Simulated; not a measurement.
## NaNiO₂ (C2/m)

Method: DFT PBEsol, scalar-relativistic, plane waves, PAW.

Plane waves to 420 eV, a k mesh through Γ of 16×16×8 on the computed 4-atom cell and Gaussian smearing (0.10 eV); collinear spin from starting moments 0 0.77 0.13 0.13 μB.

The structure is relaxed at this level of theory with its symmetry kept. Whether it is the stable form of this composition wasn't checked.

Symmetry: C2/m, No. 12, monoclinic system. Conventional cell: a = 5.352 Å, b = 2.831 Å, c = 5.517 Å, α = 90.00°, β = 110.77°, γ = 90.00°. Na (site symmetry 2/m) has 6 O at 2.32 to 2.35 Å as nearest neighbours. Ni (site symmetry 2/m) has 6 O at 1.89 to 2.16 Å as nearest neighbours. O (site symmetry m) has 3 Ni at 1.89 to 2.16 Å as nearest neighbours.

| Property | Result |
| --- | --- |
| Volume per atom | 65.9 bohr³ |
| Formation energy from the elements' standard states (uncorrected) | -1.162 eV/atom |
| Kohn–Sham band gap | none (metal) |
| Density of states at the Fermi level | 0.33 states/eV per cell |
| Löwdin character within 0.5 eV of the Fermi level | Ni 3d 51 %, O 2p 44 % |
| Bader charges (e) | Na (1 in the cell) 0.85, Ni (1 in the cell) 1.25, O (2 in the cell) -1.05 |
| Total moment | 1.00 μB per cell |
| Site moments (μB; atoms counted from 1 over the whole cell) | Ni (atom 2) 0.70, O (atom 3) 0.12, O (atom 4) 0.12 |

The cell holds one magnetic atom, so it can only be ferromagnetic; an antiferromagnetic order may lie lower.

Only this magnetic start was tried.

Cost: 1 run of about 8 core-minutes, on AMD EPYC (Zen 3) (shared hosts).